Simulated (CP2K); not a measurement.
# GeSe under changes of volume

One of the cells (22.151 Å³/atom); the others are scaled copies at fixed shape and fractional positions:

```
CELL_PARAMETERS angstrom
3.97175 0.00000 0.00000
1.98588 3.43964 0.00000
1.98588 1.14655 3.24292
ATOMIC_POSITIONS crystal
Se 0.50000 0.50000 0.50000
Ge 0.00000 0.00000 0.00000
```

Measurements of this composition are mostly on another form, of space group No. 62.

```yaml
Program: CP2K 2026.2
Functional: PBE
Potentials_or_basis: POTENTIAL_UZH Se GTH-PBE-q6, Ge GTH-PBE-q4; TZVP-MOLOPT-PBE-GTH basis
Density_cutoff: 6123 eV
k_mesh: 8 × 8 × 8
Occupations: fermi-dirac, width 0.05 eV
Spin: no spin polarisation
```

```tsv
volume (Å³/atom)	energy over the lowest point (meV/atom)	pressure (GPa)	gap on the mesh (eV)
20.822	?	?	?
21.265	21.17	4.8	0.31
21.708	10.17	3.2	0.24
22.151	3.26	1.8	0.17
22.594	0.00	0.6	0.10
23.037	0.01	-0.5	0.04
23.481	2.94	-1.6	0.02
```

Problem. What does the run at 20.822 Å³/atom give?

Solution. Energy over the lowest point 36.70 meV/atom; pressure 6.5 GPa; gap on the mesh 0.39 eV.

Worked out: A Birch-Murnaghan fit of order 3 (a polynomial in V^(-2/3)) to the other rows has its minimum at 22.81 Å³/atom with B0 = V·E''(V) = 57 GPa and B' = 4.8. It gives 36.75 meV/atom at 20.822 Å³/atom, against the run's 36.70, and -dE/dV = 6.5 GPa, against 6.5.

Energies are extrapolated to zero smearing.

Caveats: the basis of atomic orbitals isn't converged, which shifts pressures, moduli and gaps.

A mesh can miss the band edges. Spin-orbit coupling on Ge, Se is left out.

Run times: 7 timed runs behind this (PBE single point; inputs of 2 atoms) needed 11 to 18 s of wall time each (median 14 s), on one thread of Arm Neoverse V1. Launch command: `OMP_NUM_THREADS=1 cp2k.psmp -i gese_eos.inp -o gese_eos.out`. The hosts were shared, so the times are rough.
